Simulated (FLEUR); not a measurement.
# In (P6_3/mmc) in FLEUR: a series of runs, part 2 of 2

FLEUR MaX-R8.1 (later development tree). Earlier steps stand in the parts before.

### 3 Equation of state, LDA, 24.95 Å³/atom (volume scaled by 0.94)

inp.xml reads:

```xml
<?xml version="1.0" encoding="UTF-8" standalone="no"?>
<fleurInput fleurInputVersion="0.39">
   <comment>
      In                                                                                                  
   </comment>
   <calculationSetup>
      <cutoffs Kmax="4.1" Gmax="12.7" GmaxXC="12.7" numbands="0"/>
      <scfLoop itmax="60" minDistance="0.00001" maxIterBroyd="15" imix="Anderson" alpha="0.05" precondParam="0.0" spinf="2.0" sdNocoIR="T"/>
      <coreElectrons ctail="T" frcor="F" kcrel="0" coretail_lmax="0"/>
      <xcFunctional name="vwn" relativisticCorrections="F"/>
      <magnetism jspins="1"/>
      <soc l_soc="F" theta="0.0" phi="0.0" spav="F"/>
      <expertModes spex="0" secvar="F"/>
      <geometryOptimization l_f="F" forcealpha="1.0" forcemix="BFGS" epsdisp="0.00001" epsforce="0.00001"/>
      <ldaU l_linMix="F" mixParam="0.05" spinf="1.0"/>
   </calculationSetup>
   <cell>
      <bzIntegration valenceElectrons="42.0" mode="hist" fermiSmearingEnergy="0.00183747">
         <kPointListSelection listName="default-1"/>
         <!-- k-points included here -->
         <xi:include xmlns:xi="http://www.w3.org/2001/XInclude" href="kpts.xml"> </xi:include>
      </bzIntegration>
      <!-- symmetry operations included here -->
      <xi:include xmlns:xi="http://www.w3.org/2001/XInclude" href="sym.xml"> </xi:include>
      <bulkLattice scale="0.9795861087">
         <bravaisMatrix>
            <row-1>    6.3031527307511350     0.0000000000000000     0.0000000000000000</row-1>
            <row-2>   -3.1515763653755675     5.4586903888612488     0.0000000000000000</row-2>
            <row-3>    0.0000000000000000     0.0000000000000000    10.4107713000791282</row-3>
         </bravaisMatrix>
      </bulkLattice>
   </cell>
   <atomSpecies>
      <species name="Indium (In)" element="In" atomicNumber="49">
         <mtSphere radius="2.66" gridPoints="879" logIncrement="0.015"/>
         <atomicCutoffs lmax="10" lnonsphr="10"/>
         <electronConfig flipSpins="F">
            <coreConfig>(1s1/2) (2s1/2) (2p1/2) (2p3/2) (3s1/2) (3p1/2) (3p3/2) (3d3/2) (3d5/2)</coreConfig>
            <valenceConfig>(4s1/2) (4p1/2) (4p3/2) (5s1/2) (4d3/2) (4d5/2) (5p1/2) (5p3/2)</valenceConfig>
            <stateOccupation state="(5p1/2)" spinUp="0.166667" spinDown="0.166667"/>
            <stateOccupation state="(5p3/2)" spinUp="0.333333" spinDown="0.333333"/>
         </electronConfig>
         <energyParameters s="5" p="5" d="4" f="4"/>
         <lo type="SCLO" l="0" n="4" eDeriv="0"/>
         <lo type="SCLO" l="1" n="4" eDeriv="0"/>
         <lo type="SCLO" l="1" n="4" eDeriv="1"/>
         <lo type="SCLO" l="2" n="4" eDeriv="2"/>
         <lo type="SCLO" l="3" n="4" eDeriv="2"/>
      </species>
   </atomSpecies>
   <atomGroups>
      <atomGroup species="Indium (In)">
         <relPos label="                   1">-1.000/3.000 1.000/3.000 -1.000/4.000</relPos>
         <relPos label="                   2">1.000/3.000 -1.000/3.000 1.000/4.000</relPos>
         <force calculate="T" relaxXYZ="TTT"/>
      </atomGroup>
   </atomGroups>
   <output dos="F" band="F" slice="F">
      <checks vchk="F" cdinf="F"/>
      <bandDOS minEnergy="-.5*Htr" maxEnergy="0.5*Htr" sigma="0.015" storeEVData="T"/>
      <vacuumDOS vacdos="F" integ="F" star="F" nstars="0" locx1="0.0" locy1="0.0" locx2="0.0" locy2="0.0" nstm="0" tworkf="0.0"/>
      <unfoldingBand unfoldBand="F" supercellX="1" supercellY="1" supercellZ="1"/>
      <plotting iplot="0" polar="F">
         <plot TwoD="T" vec1="  1.0  0.0  0.0" vec2="  0.0  1.0  0.0" vec3="  0.0  0.0  1.0" zero="  0.0  0.0  0.0" file="plot"/>
      </plotting>
      <chargeDensitySlicing numkpt="0" minEigenval="0.0" maxEigenval="0.0" nnne="0" pallst="F"/>
      <specialOutput eonly="F"/>
      <moessbauerParams electricFieldGradient="T" isomerShift="T" coreHyperfine="T" valenceHyperfine="T"/>
      <magneticCircularDichroism mcd="F" energyLo="-10.0" energyUp="0.0"/>
   </output>
  <!-- We include the file relax.xml here to enable relaxations (see documentation) -->
  <xi:include xmlns:xi="http://www.w3.org/2001/XInclude" href="relax.xml"> <xi:fallback/> </xi:include>
</fleurInput>
```

Potentials or basis: all-electron, FLAPW.

Run with:

```
$ inpgen -f crystal.txt -profile fastHighL
$ # inp.xml edited to the form shown
$ fleur_MPI
```

Output:

```text
Welcome to FLEUR        (www.flapw.de)
      MaX-Release 8.1          (www.max-centre.eu)

 ========== k-point set info ==========
 Selected k-point list: default-1
 k-point list type: mesh
 9 x 9 x 5
 Number of k points: 36

 ------------Calculation Setup---------------------------
 Number of MPI-tasks      :            1
 Number of PE/node        :            1
 Number of OMP-threads    :            1
 Most efficient MPI parallelization for:
           1           2           3           4           6           9          12          18          36
 Additional eigenvalue parallelization possible
 Number of basis functions:          471
 Approximate size of matrices (H+S) per k-point:         0.003 GB
 --------------------------------------------------------
 Iteration:     1   Distance:       4.46429276 me/bohr^3
 Iteration:     2   Distance:       4.12130053 me/bohr^3
 Iteration:     3   Distance:       1.88674990 me/bohr^3
 Iteration:     4   Distance:       0.17690307 me/bohr^3
 Iteration:     5   Distance:       0.18373618 me/bohr^3
 Iteration:     6   Distance:       0.05272082 me/bohr^3
 Iteration:     7   Distance:       0.01025362 me/bohr^3
 Iteration:     8   Distance:       0.00132794 me/bohr^3
 Iteration:     9   Distance:       0.00012275 me/bohr^3
 Iteration:    10   Distance:       0.00015231 me/bohr^3
 Iteration:    11   Distance:       0.00000760 me/bohr^3

 ********************************************************************
 Run finished successfully
 Stop message:
   all done
 ********************************************************************
```

out.xml (last iteration):

```text
<iteration numberForCurrentRun="   11" overallNumber="   11">
         <energyParameters units="Htr">
            <atomicEP atomType="1" spin="1" branch="5s" branchLowest="-3.97" branchHighest="0.84" value="0.0586061514"/>
            <atomicEP atomType="1" spin="1" branch="5p" branchLowest="-2.44" branchHighest="1.44" value="0.2525769342"/>
            <atomicEP atomType="1" spin="1" branch="4d" branchLowest="-15.48" branchHighest="-0.22" value="-0.2555267774"/>
            <atomicEP atomType="1" spin="1" branch="4f" branchLowest="-9.99" branchHighest="1.91" value="0.5905950686"/>
            <loAtomicEP atomType="1" spin="1" branch="4s" branchLowest="-28.49" branchHighest="-3.97" value="-3.9662880368"/>
            <loAtomicEP atomType="1" spin="1" branch="4p" branchLowest="-23.40" branchHighest="-2.44" value="-2.4515868256"/>
            <loAtomicEP atomType="1" spin="1" branch="4p" branchLowest="-23.40" branchHighest="-2.44" value="-2.4515868256"/>
            <loAtomicEP atomType="1" spin="1" branch="4d" branchLowest="-15.48" branchHighest="-0.22" value="-0.2660638933"/>
            <loAtomicEP atomType="1" spin="1" branch="4f" branchLowest="-9.99" branchHighest="1.91" value="0.5905971566"/>
         </energyParameters>
         <eigenvalues>
            <eigenvaluesAt spin="1" ikpt="1" k_x="0.00000000" k_y="0.00000000" k_z="0.00000000">
                      -3.9663086608       -3.9662883487       -2.4442988958       -2.4442346827       -2.4442346827
                      -2.4441770860       -2.4441770860       -2.4439547767       -0.2762394635       -0.2733262155
                      -0.2721265883       -0.2721265883       -0.2709283593       -0.2709283593       -0.2677350053
                      -0.2677350053       -0.2599208278       -0.2599208278       -0.1011631365        0.0957512241
                       0.1310483824        0.5837661499        0.5837661499        0.6545497903        0.6545497903
                       0.6565099861        0.6736057218        0.6980544604        0.7832983846        0.7966805692
                       0.8146782243        0.8146782244        0.8401462362
            </eigenvaluesAt>
            <eigenvaluesAt spin="1" ikpt="2" k_x="0.00000000" k_y="0.00000000" k_z="0.20000000">
                      -3.9663067219       -3.9662902899       -2.4442659823       -2.4442291643       -2.4442291643
                      -2.4441825802       -2.4441825802       -2.4439875736       -0.2758280291       -0.2734375143
                      -0.2725984885       -0.2725984885       -0.2713585997       -0.2713585997       -0.2664008905
                      -0.2664008905       -0.2603496635       -0.2603496635       -0.0929151165        0.0341573968
                       0.2087471157        0.5652629949        0.5907803914        0.5907803915        0.6503581499
                       0.6503581499        0.6758599028        0.6947876705        0.7829701413        0.7834411702
                       0.7834411703        0.8062636505        0.8062636505
            </eigenvaluesAt>
            <eigenvaluesAt spin="1" ikpt="3" k_x="0.00000000" k_y="0.00000000" k_z="0.40000000">
                      -3.9663016472       -3.9662953730       -2.4442147422       -2.4442147422       -2.4441969280
                      -2.4441969280       -2.4441797901       -2.4440734757       -0.2748585857       -0.2739262719
                      -0.2728260914       -0.2728260914       -0.2722518494       -0.2722518494       -0.2639161318
                      -0.2639161318       -0.2617047444       -0.2617047444       -0.0678099442       -0.0253324808
                       0.3161999844        0.4369850622        0.6099960319        0.6099960319        0.6342014204
                       0.6342014204        0.6797603142        0.6870847767        0.7636453472        0.7636453472
                       0.7743967231        0.7743967231        0.7895518518
            </eigenvaluesAt>
            <eigenvaluesAt spin="1" ikpt="4" k_x="0.00000000" k_y="0.11111111" k_z="0.00000000">
                      -3.9663062898       -3.9662870678       -2.4442866004       -2.4442678596       -2.4442454978
                      -2.4442117871       -2.4441847534       -2.4439608721       -0.2757449656       -0.2735847462
                      -0.2714182663       -0.2706342176       -0.2705892869       -0.2695136008       -0.2685896132
                      -0.2683259522       -0.2611412064       -0.2597309492       -0.0919175061        0.1033838706
                       0.1419901799        0.4913757924        0.5408570590        0.6077808356        0.6546922572
                       0.6719350515        0.6778996480        0.7198901848        0.7275355734        0.7673418934
                       0.7941426263        0.7969749680        0.8077406978
            </eigenvaluesAt>
         </eigenvalues>
         <bandgap value="0.1053258381" units="eV"/>
         <sumValenceSingleParticleEnergies value="-49.8581870783" units="Htr"/>
         <FermiEnergy value="0.2650283187" units="Htr"/>
         <valenceDensity>
            <mtCharges spin="1">
               <mtCharge atomType="1" total="19.4788099" s="3.0473759" p="6.5473522" d="9.8720861" f="0.0107769"/>
            </mtCharges>
            <spinDependentCharge spin="1" total="42.0000000" interstitial="3.0423802" mtSpheres="38.9576198"/>
            <totalCharge value="42.0000000000"/>
         </valenceDensity>
         <coreStates atomType="     1" atomicNumber=" 49" spin="1" kinEnergy="   5920.8052947926" eigValSum="  -3511.7095232345" lostElectrons=" 0.000000">
            <state n="1" l="0" j="0.5" energy="-1017.6837895437" weight="1.0000000000"/>
            <state n="2" l="0" j="0.5" energy="-152.0149784690" weight="1.0000000000"/>
            <state n="2" l="1" j="0.5" energy="-141.8158195163" weight="1.0000000000"/>
            <state n="2" l="1" j="1.5" energy="-134.0772215557" weight="2.0000000000"/>
            <state n="3" l="0" j="0.5" energy="-28.4885870831" weight="1.0000000000"/>
            <state n="3" l="1" j="0.5" energy="-24.3668052551" weight="1.0000000000"/>
            <state n="3" l="1" j="1.5" energy="-22.9690819658" weight="2.0000000000"/>
            <state n="3" l="2" j="1.5" energy="-15.6504621014" weight="2.0000000000"/>
            <state n="3" l="2" j="2.5" energy="-15.3637501681" weight="3.0000000000"/>
         </coreStates>
         <allElectronCharges>
            <spinDependentCharge spin="1" total="98.0000000" interstitial="3.0423802" mtSpheres="94.9576198"/>
            <totalCharge value="97.9999999997"/>
         </allElectronCharges>
         <moessbauerParams unitsHFF="kG" unitsIS="e/bohr^3" unitsEFG="Htr/bohr^2">
            <coreIsomerShift atomType="1" isTotal="176257.05595">
               <shell n="1" l="0" isomerShift="154360.34189"/>
               <shell n="2" l="0" isomerShift="17946.30914"/>
               <shell n="2" l="1" isomerShift="412.91664"/>
               <shell n="3" l="0" isomerShift="3451.84970"/>
               <shell n="3" l="1" isomerShift="85.63857"/>
               <shell n="3" l="2" isomerShift="0.00001"/>
            </coreIsomerShift>
            <isomerShift atomType="1" nucleusRadius="0.0001148" averageDensity="177002.55060"/>
            <electricFieldGradient atomType="1" VXX="0.03643" VYY="0.03643" VZZ="-0.07287" asymParam="0.00000">
            </electricFieldGradient>
         </moessbauerParams>
         <totalEnergy                                    value="   -11756.2270251782" units="Htr">
            <sumOfEigenvalues                            value="    -7073.2772335472">
               <coreElectrons value="-7023.4190464689"/>
               <valenceElectrons value="-49.8581870783"/>
            </sumOfEigenvalues>
            <densityCoulombPotentialIntegral value="-19010.5697834306"/>
            <densityEffectivePotentialIntegral value="-19421.1651727453"/>
            <chargeDenXCDenIntegral value="-309.6431179014"/>
            <FockExchangeEnergyValence value="0.0000000000"/>
            <FockExchangeEnergyCore value="0.0000000000"/>
            <atomTypeDependentContributions atomType="1">
               <electronNucleiInteractionDifferentMTs value="14248.6892920121"/>
               <MadelungTerm value="-40.4976627474"/>
            </atomTypeDependentContributions>
            <tkbTimesEntropy value="0.0004381743"/>
            <freeEnergy value="-11756.2274633524"/>
            <extrapolationTo0K value="-11756.2272442653"/>
         </totalEnergy>
         <densityConvergence units="me/bohr^3">
            <chargeDensity spin="1" distance="0.0000075992"/>
         </densityConvergence>
      </iteration>
```

Wall time 35 s (1 thread of Intel Xeon at 2.70GHz, shared host); peak memory 0.08 GiB.

What came out:

* Free energy: -319903.2463 eV
* Band gap on the k mesh: none (metal or under the smearing width)
* Valence electrons inside the program's atomic spheres: In 19.48 (radii In 2.66 bohr)

### 4 Equation of state, LDA, 25.48 Å³/atom (volume scaled by 0.96)

Edit inp.xml of step 3 so:

```diff
@@ -24,3 +24,3 @@
       <xi:include xmlns:xi="http://www.w3.org/2001/XInclude" href="sym.xml"> </xi:include>
-      <bulkLattice scale="0.9795861087">
+      <bulkLattice scale="0.9864848297">
          <bravaisMatrix>
```

Run with:

```
$ inpgen -f crystal.txt -profile fastHighL
$ # inp.xml edited to the form shown
$ fleur_MPI
```

It took 32 s on 1 thread of Intel Xeon at 2.70GHz, shared host; peak memory 0.08 GiB.

Results (log left out):

| Item | Value |
| --- | --- |
| Free energy | -319903.2396 eV |
| Band gap on the k mesh | none (metal or under the smearing width) |
| Valence electrons inside the program's atomic spheres | In 19.46 (radii In 2.66 bohr) |

### 5 Equation of state, LDA, 26.54 Å³/atom

Edit inp.xml of step 4 so:

```diff
@@ -24,3 +24,3 @@
       <xi:include xmlns:xi="http://www.w3.org/2001/XInclude" href="sym.xml"> </xi:include>
-      <bulkLattice scale="0.9864848297">
+      <bulkLattice scale="1.0000000000">
          <bravaisMatrix>
```

Run with:

```
$ inpgen -f crystal.txt -profile fastHighL
$ # inp.xml edited to the form shown
$ fleur_MPI
```

Wall time 35 s (1 thread of Intel Xeon at 2.70GHz, shared host); peak memory 0.08 GiB.

The run converged. Its results:

- Free energy: -319903.2101 eV
- Band gap on the k mesh: none (metal or under the smearing width)
- Valence electrons inside the program's atomic spheres: In 19.44 (radii In 2.66 bohr)

### 6 Equation of state, LDA, 27.60 Å³/atom (volume scaled by 1.04)

Edit inp.xml of step 5 so:

```diff
@@ -24,3 +24,3 @@
       <xi:include xmlns:xi="http://www.w3.org/2001/XInclude" href="sym.xml"> </xi:include>
-      <bulkLattice scale="1.0000000000">
+      <bulkLattice scale="1.0131594038">
          <bravaisMatrix>
```

Potentials or basis: all-electron, FLAPW.

Run with:

```
$ inpgen -f crystal.txt -profile fastHighL
$ # inp.xml edited to the form shown
$ fleur_MPI
```

Run time: 35 s. Hardware: 1 thread of Intel Xeon at 2.70GHz, shared host; peak memory 0.08 GiB.

It converged, with:

```
Free energy                                           : -319903.1647 eV
Band gap on the k mesh                                : none (metal or under the smearing width)
Valence electrons inside the program's atomic spheres : In 19.41 (radii In 2.66 bohr)
```

### 7 Equation of state, LDA, 28.13 Å³/atom (volume scaled by 1.06)

Edit inp.xml of step 6 so:

```diff
@@ -24,3 +24,3 @@
       <xi:include xmlns:xi="http://www.w3.org/2001/XInclude" href="sym.xml"> </xi:include>
-      <bulkLattice scale="1.0131594038">
+      <bulkLattice scale="1.0196128224">
          <bravaisMatrix>
```

Run with:

```
$ inpgen -f crystal.txt -profile fastHighL
$ # inp.xml edited to the form shown
$ fleur_MPI
```

It took 34 s on 1 thread of Intel Xeon at 2.70GHz, shared host; peak memory 0.08 GiB.

It converged, with:

```
Free energy                                           : -319903.1373 eV
Band gap on the k mesh                                : none (metal or under the smearing width)
Valence electrons inside the program's atomic spheres : In 19.40 (radii In 2.66 bohr)
```

### 8 Equation of state, LDA

Potentials or basis: all-electron, FLAPW.

This step only gathers the single runs of the series.

What came out:

| Item | Value |
| --- | --- |
| Equilibrium volume | 24.65 Å³/atom (rough: see the caveat) |
| Bulk modulus at fixed shape and positions | 49 GPa (rough) |

Energy against volume, from the lowest point:
| volume (Å³/atom) | energy (meV/atom) |
| --- | --- |
| 24.948 | 0.00 |
| 25.478 | 3.37 |
| 26.540 | 18.11 |
| 27.602 | 40.78 |
| 28.133 | 54.50 |

Caveat: the minimum lies near or beyond the end of the volumes run; the cell was scaled at fixed shape and fractional positions, which overstates the stiffness of a crystal with free parameters, most of all of layers and chains.
